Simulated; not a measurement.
## TiTe2: the effect of functional

The system is TiTe2.

```
CELL_PARAMETERS angstrom
3.77700 0.00000 0.00000
-1.88850 3.27098 0.00000
0.00000 0.00000 6.49800
ATOMIC_POSITIONS crystal
Te 0.33333 0.66667 0.73720
Te 0.66667 0.33333 0.26280
Ti 0.00000 0.00000 0.00000
```

Alike in all runs:

| Quantity | Value |
| --- | --- |
| Program | unnamed code |
| Task | band structure |
| Potentials or basis | all-electron LAPW, scalar-relativistic |
| Basis error allowed | 0.002 eV/atom |
| k mesh | 8 × 8 × 4 |
| Occupations | fermi-dirac, width 0.05 eV |
| Spin | no spin polarisation |

| functional | cutoff | pressure (GPa) | largest force (eV/Å) |
| --- | --- | --- | --- |
| PBEsol | 221 eV (chosen from the basis error) | -2.3 | 0.13 |
| LDA | 221 eV (chosen from the basis error) | ? | ? |
| r2SCAN | 222 eV (chosen from the basis error) | 0.9 | 0.22 |

Problem. What does the run with functional LDA give?

Solution. Pressure -4.1 GPa; largest force 0.31 eV/Å.

Caveats: this functional lacks dispersion, which binds the layers, so the pressure and a relaxed spacing across them are unreliable (some runs).

Runs at the PBE level aren't shown here.

Wall time of the runs with 3 atoms in the input: LDA band structure, 13 s; PBEsol band structure, 13 s; r2SCAN band structure, 16 s. They ran on 2 threads of Arm Neoverse V2. Each time covers all that its run computed. The hosts were shared, and the program was a development build.
